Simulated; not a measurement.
**LDA, PBE, PBEsol and r²SCAN on MgAu**

```
CELL_PARAMETERS angstrom
3.25900 0.00000 0.00000
0.00000 3.25900 0.00000
0.00000 0.00000 3.25900
ATOMIC_POSITIONS crystal
Mg 0.50000 0.50000 0.50000
Au 0.00000 0.00000 0.00000
```

Atom numbers follow the list: Mg1, Au2.

The cell is COD entry 9008804, as deposited and not checked against the literature; nothing was relaxed.

Spin–orbit coupling is left out, though it moves levels of the heavy atoms by tenths of an eV or more.

One fixed cell is solved with several functionals by LAPW (all electrons), scalar-relativistically. A positive pressure means that the functional wants a larger cell.

The runs use a Γ-centred 13×13×13 k mesh, Fermi–Dirac smearing of 0.05 eV, basis error target 0.25 meV/atom, no spin polarisation.

(1) Order the settings by the pressure that they give at this fixed cell, lowest first.
A. PBEsol
B. r²SCAN
C. PBE
D. LDA

Results:

(1) D (-3.49 GPa), A (-0.16 GPa), B (0.93 GPa), C (3.76 GPa).

Timing: 4 timed runs behind this (inputs of 2 atoms) took 37 to 53 s of wall time each, on one thread (processor not recorded). Launch command of the longest: `dft run input.yaml --threads 1 --pin off --max-ram 2048MiB --backend cpu --events-out ev --progress --plain --runs-dir out`. The program was a development build.
